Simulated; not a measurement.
Crystal: CrB2.

```xyz
3
Lattice="2.9700 0.0000 0.0000 -1.4850 2.5721 0.0000 0.0000 0.0000 3.0700" Properties=species:S:1:pos:R:3 pbc="T T T"
Cr    0.0000    0.0000    0.0000
B     1.4850    0.8574    1.5350
B     0.0000    1.7147    1.5350
```

- Program: an electronic-structure code
- Task: single point
- Functional: PBE
- Potentials or basis: all-electron LAPW, scalar-relativistic
- Cutoff: 324 eV (chosen from the basis error)
- Basis error allowed: 0.001 eV/atom
- k mesh: 10 × 10 × 9
- Occupations: fermi-dirac, width 0.05 eV
- Spin: collinear spin, ferromagnetic start
- Starting moments: [3.0, 0.0, 0.0] μB

On this cell: pressure -4.4 GPa; largest force under 0.003 eV/Å; net moment 1.24 μB per cell; site moments Cr +1.25; B -0.01 μB; band gap on the k mesh none (metal or under the smearing width).

The same run follows on a disturbed copy (atoms moved at random, drawn with an rms of 0.05 Å):

```xyz
3
Lattice="2.9700 0.0000 0.0000 -1.4850 2.5721 0.0000 0.0000 0.0000 3.0700" Properties=species:S:1:pos:R:3 pbc="T T T"
Cr   -0.0009    0.0522    0.0087
B     1.4756    0.8775    1.4885
B     0.0186    1.6813    1.5774
```

Question: What changes?

Answer: The energy (extrapolated to zero smearing) moves by +22.2 meV/atom; pressure -3.7 GPa; largest force 1.310 eV/Å; net moment 1.20 μB per cell; site moments Cr +1.19; B -0.01 μB; band gap on the k mesh none (metal or under the smearing width).

Forces on the atoms (eV/Å):
```
Cr   0.039 -0.544 -0.091
B    0.522 -0.567  0.500
B   -0.561  1.111 -0.409
```

Stress tensor (GPa, compression positive):
```
-0.86 -1.52  0.03
-1.52 -4.75 -0.07
 0.03 -0.07 -5.58
```

Caveats: a cell with one magnetic atom can't hold antiferromagnetic order, which such compounds often take.

Timing: of two timed runs behind this (PBE single point; inputs of 3 atoms), the shorter took 9.9 s of wall time and the longer 87 s, on 4 threads of AMD EPYC 7R43 (Zen 3). Launch command: `dft run input.yaml --threads 4 --pin off --max-ram 12288MiB --backend cpu --events-out ev --progress --plain --runs-dir out`. The hosts were shared with other jobs. The program was a development build.
